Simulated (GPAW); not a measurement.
TiSe:

```
CELL_PARAMETERS angstrom
3.55900 0.00000 0.00000
-1.77950 3.08218 0.00000
0.00000 0.00000 6.22000
ATOMIC_POSITIONS crystal
Se 0.66667 0.33333 0.75000
Se 0.33333 0.66667 0.25000
Ti 0.00000 0.00000 0.50000
Ti 0.00000 0.00000 0.00000
```

Base run:

- Program: GPAW 26.7.0
- Functional: LDA
- Potentials or basis: the program's PAW data sets (release 1.2.1) made for this functional
- Cutoff: 600 eV
- Basis: pw
- k mesh: 7 × 7 × 4
- Occupations: fermi-dirac, width 0.05 eV
- Spin: no spin polarisation

Its results: pressure -4.1 GPa.

The run is repeated on the same cell with these changes: functional from LDA to PBE; potentials or basis from the program's PAW data sets (release 1.2.1) made for this functional to GPAW PAW data sets (gpaw-data 1.2.1); cutoff from 600 eV to 500 eV. What comes out?

Pressure 4.6 GPa.

Caveats: the cutoff is short for stress and forces, so pressures can be off by a GPa or more (some runs).

Wall times with 4 atoms in the input: PBE single point, 24 s on one thread of AMD EPYC 7R43 (Zen 3); LDA band structure, 2.3 min on one thread of Arm Neoverse V2. Each time covers all that its run computed. The hosts were shared, so the times are rough.
